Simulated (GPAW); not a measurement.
# Fe (P-1) in GPAW: single point with PBE

Aim: the single point of Fe with PBE.

Program: GPAW 26.7.0. These are calculated values, not measurements. Logs are shortened: lines on timing, memory, paths and dates and some standing lists are left out, and cuts for length are marked. The log counts tension as positive stress, the text compression.

**1. The cell of the first run**

The typed cell holds 1 atom: a = 2.782 Å, b = 2.496 Å, c = 2.463 Å, α = 65.81°, β = 55.56°, γ = 54.79°.

This isn't the form of Fe at room conditions, which is bcc.

**2. Single point, PBE, collinear spin, ferromagnetic start (cell strained at random at fixed volume)**

run.py

```python
from ase.dft.bandgap import bandgap
from ase.io import read, write
from ase.units import GPa
from gpaw import GPAW, PW

atoms = read('Fe.xyz')
atoms.set_initial_magnetic_moments([3.0])

calc = GPAW(mode=PW(600),
            xc='PBE',
            kpts={'size': (13, 13, 13), 'gamma': True},
            occupations={'name': 'fermi-dirac', 'width': 0.05},
            nbands=12,
            convergence={'density': 1e-05, 'energy': 1e-05},
            maxiter=150,
            txt='gpaw.txt')
atoms.calc = calc
energy = atoms.get_potential_energy()
forces = atoms.get_forces()
stress = atoms.get_stress()
calc.write('gs.gpw')
write('result.traj', atoms)
print(f'Energy: {energy:.6f} eV')
print('Forces (eV/A):')
print(forces.round(4))
print('Stress (GPa):', (stress / GPa).round(3))
print('Moments:', calc.get_magnetic_moments().round(3))
print('Fermi level:', round(calc.get_fermi_level(), 4), 'eV')
print(f'Gap: {bandgap(calc)[0]:.4f} eV, direct: {bandgap(calc, direct=True)[0]:.4f} eV')
```

Fe.xyz

```xyz
1
Lattice="0.0226590000 1.9506370000 1.9837110000 1.5405890000 0.0377440000 1.9636940000 1.5343760000 1.9255840000 0.0420320000" Properties=species:S:1:pos:R:3 pbc="T T T"
Fe    -0.0114288786      0.0086730683     -0.0178910761
```

Potentials or basis: GPAW PAW data sets (gpaw-data 1.2.1), pw.

Launch:

```console
> OMP_NUM_THREADS=1 python run.py
```

gpaw.txt:

```text
__  _  _
 | _ |_)|_||  |
 |__||  | ||/\| - 26.7.0

Input parameters:
  mode=PW(ecut=600.0),
  convergence={'density': 1e-05, 'energy': 1e-05},
  kpts=MonkhorstPack(size=(13, 13, 13), gamma=True),
  maxiter=150,
  nbands=12,
  occupations=Occupations(name='fermi-dirac', width=0.05),
  xc=XC(name='PBE')

Diagonalizing LCAO Hamiltonian
Converting LCAO to pw mode

       Fe

Atoms  # Å, Bohr magnetons
|   | symbol |         x |        y |         z |    initial magnetic moments |
|---|--------|-----------|----------|-----------|-----------------------------|
| 0 |     Fe | -0.011429 | 0.008673 | -0.017891 | ( 0.0000,  0.0000,  3.0000) |

Unit cell  # Å
| periodic |        x |        y |        z |  lengths |    angles |
|----------|----------|----------|----------|----------|-----------|
|      yes | 0.022659 | 1.950637 | 1.983711 | 2.782195 | 65.807005 |
|      yes | 1.540589 | 0.037744 | 1.963694 | 2.496184 | 55.563789 |
|      yes | 1.534376 | 1.925584 | 0.042032 | 2.462509 | 54.793060 |

Number of symmetries: 1
Symmetry operations  # r_c * U_cc + t_c -> r_c
|   | kind |            matrix            |
|---|------|------------------------------|
| 0 |  E   |  1, 0, 0,  0, 1, 0,  0, 0, 1 |

BZ-sampling:
  Number of BZ points: 2197
  Number of IBZ points: 1099

  Monkhorst-Pack size: [13, 13, 13]
  Monkhorst-Pack shift: [0, 0, 0]

K-points  # in reciprocal-cell coordinates
|      |                                coordinates |     weight |
|------|--------------------------------------------|------------|
|    0 | (  0.00000000,   0.00000000,   0.00000000) | 0.00045517 |
|    1 | (  0.00000000,   0.00000000,   0.07692308) | 0.00091033 |
|    2 | (  0.00000000,   0.00000000,   0.15384615) | 0.00091033 |
|    3 | (  0.00000000,   0.00000000,   0.23076923) | 0.00091033 |
|    4 | (  0.00000000,   0.00000000,   0.30769231) | 0.00091033 |
|    5 | (  0.00000000,   0.00000000,   0.38461538) | 0.00091033 |
|    6 | (  0.00000000,   0.00000000,   0.46153846) | 0.00091033 |
|    7 | (  0.00000000,   0.07692308,  -0.46153846) | 0.00091033 |
|    8 | (  0.00000000,   0.07692308,  -0.38461538) | 0.00091033 |
|    9 | (  0.00000000,   0.07692308,  -0.30769231) | 0.00091033 |
|  ... |                                            |            |
| 1098 | (  0.46153846,   0.46153846,   0.46153846) | 0.00091033 |

Plane wave coefficients: 398
Cutoff: 600.0 eV

Spin-components: 2 (collinear spins)
Bands:           12
Projectors:      6
Spin-degeneracy: 1
Datatype:        complex128

Parallelization:
  kpt:    1
  domain: 1
  band:   1

Density:
  Valence electrons: 8.0
  Components: 2
  Grid points: [16 15 14]
  Charge: 0.0  # |e|

Potential:
  Grid points: [16 15 14]

species:
  Fe:
    name:    Iron
    Z:       26.0
    valence: 8
    core:    18
    charge:  0.0  # [|e|]
    compensation charges:
      type: gauss
      rc: 0.33  # [Å]
      lmax: 2
    cutoffs:
      filter: 2.06  # [Å]
      core: 2.67  # [Å]
    projectors
    | kind |    occ | energy [eV] | rcut [Å] |
    |------|--------|-------------|----------|
    |   4s |  2.000 |      -5.291 |    1.164 |
    |   4p |  0.000 |      -1.326 |    1.058 |
    |   3d |  6.000 |      -7.505 |    1.058 |
    |    s |        |      21.920 |    1.164 |
    |    p |        |      25.885 |    1.058 |
    |    d |        |      19.706 |    1.058 |

    Using partial waves for Fe as LCAO basis

Reference energy: -34619.454600  # eV

eigensolver:
  PPCG
  Converge bands: occupied
  niter=2

density mixing:
  MSR1-Mixer
  Pratt-step length: 0.05
  Maximum mixing coefficient: 0.75
  Old densities: 10
  SVD Regularization: 0.005
  Good broyden scale: 1.0
  Trust region scale: 1.0
  Backstep threshold: 4.0
  History deletion threshold: 6.0
  Fourier metric: weight=20.0, sigma=0.015

occupation numbers:
  Fermi-Dirac:
    width: 0.0500  # eV

poisson solver:
  ecut: 4800.0  # eV

xc functional:
  name: PBE with 2 nearest neighbor stencil

convergence criteria:
- Maximum integral of absolute [dens]ity change: 1e-05 electrons / valence electron
- Maximum [total energy] change in last 3 cyles: 1e-05 eV / valence electron
- Maximum integral of absolute [eigenst]ate change: 4e-08 eV^2 / valence electron
maximum number of iterations: 150

SCF iterations
|iter     | |      energy | eigst |  dens |  magmom |
|---------|-|-------------|-------|-------|---------|
|iter:   1| |   -8.861502 | +0.12 |       |  +3.0053|
|iter:   2| |   -8.859668 | -2.12 | -0.95 |  +2.9771|
|iter:   3| |   -8.921745 | -2.39 | -0.99 |  +2.7215|
|iter:   4| |   -8.961186 | -3.05 | -1.29 |  +2.5599|
|iter:   5| |   -8.987185 | -2.84 | -1.46 |  +2.3065|
|iter:   6| |   -8.989732 | -4.21 | -2.01 |  +2.2290|
|iter:   7| |   -8.990106 | -4.27 | -2.27 |  +2.1932|
|iter:   8| |   -8.990137 | -5.83 | -2.90 |  +2.1963|
|iter:   9| |   -8.990143c| -6.05 | -3.26 |  +2.1994|
|iter:  10| |   -8.990143c| -7.81c| -4.07 |  +2.1998|
|iter:  11| |   -8.990142c| -7.85c| -4.72 |  +2.1998|
|iter:  12| |   -8.990142c| -8.71c| -5.38c|  +2.1998|

Converged in 12 steps
Energy contributions relative to reference atoms: (reference = -34619.454600)

Energy contributions:
  Kinetic:           7.991606
  Coulomb:          -6.716542
  Zero:              0.072068
  External:          0.000000
  Xc:              -10.332993
  Entropy:          -0.008562
  Spinorbit:         0.000000
  ----------------------------
  Free energy:      -8.994424
  Extrapolated:     -8.990142

dipole moment: (-0.107689, -9.355635, -0.257230)  # |e|*Ang

Total magnetic moment: (0.000000, 0.000000, 2.199829)

Local magnetic moments
|        x |        y |        z |
|----------|----------|----------|
| 0.000000 | 0.000000 | 2.234375 |  # Fe   0

Fermi level: 10.085
Eigenvalues  # (at kpt = [0.000, 0.000, 0.000])
| band index |      eig [eV] | occ [0-1] |      eig [eV] | occ [0-1] |
|------------|---------------|-----------|---------------|-----------|
|          0 |         1.520 |     1.000 |         1.682 |     1.000 |
|          1 |         7.522 |     1.000 |         9.310 |     1.000 |
|          2 |         7.754 |     1.000 |         9.646 |     1.000 |
|          3 |         8.130 |     1.000 |        10.262 |     0.028 |
|          4 |         8.613 |     1.000 |        11.208 |     0.000 |
|          5 |         9.141 |     1.000 |        12.056 |     0.000 |
|          6 |        33.426 |     0.000 |        33.096 |     0.000 |
|          7 |        35.018 |     0.000 |        34.854 |     0.000 |
|          8 |        35.507 |     0.000 |        35.899 |     0.000 |
|          9 |        35.530 |     0.000 |        37.163 |     0.000 |
|         10 |        35.568 |     0.000 |        37.196 |     0.000 |
|         11 |        36.136 |     0.000 |        37.227 |     0.000 |

No gap
No difference between direct/indirect transitions

Forces  # eV/Ang
|        x |        y |       z |
|----------|----------|---------|
| -0.00000 | -0.00000 | 0.00000 |  # Fe   0

Stress tensor  # eV/Ang^3
|        x |         y |         z |
|----------|-----------|-----------|
| 0.029213 |  0.006338 |  0.007649 |
| 0.006338 | -0.039847 |  0.017009 |
| 0.007649 |  0.017009 | -0.026903 |

# Writing to gs.gpw (mode='')
```

It took 6.4 min on 1 thread of Arm Neoverse N1, shared host; peak memory 0.39 GiB.

What came out:

| Quantity | Value |
| --- | --- |
| Free energy | -8.9944 eV |
| Pressure | 2.0 GPa |
| Band gap on the k mesh | none (metal or under the smearing width) |
| Net moment | 2.20 μB per cell |
| Site moments | Fe +2.23 μB |

Stress tensor (GPa, compression positive):
```
-4.68 -1.02 -1.23
-1.02  6.38 -2.73
-1.23 -2.73  4.31
```

Levels at points of the mesh, in eV from the Fermi level:
Spin up:
```
           k point  band 1  band 2  band 3  band 4  band 5  band 6  band 7  band 8
(0.00, 0.00, 0.00)   -8.56   -2.56   -2.33   -1.95   -1.47   -0.94   23.34   24.93
```
Spin down:
```csv
k point,band 1,band 2,band 3,band 4,band 5,band 6,band 7,band 8
"(0.00, 0.00, 0.00)",-8.40,-0.77,-0.44,0.18,1.12,1.97,23.01,24.77
```
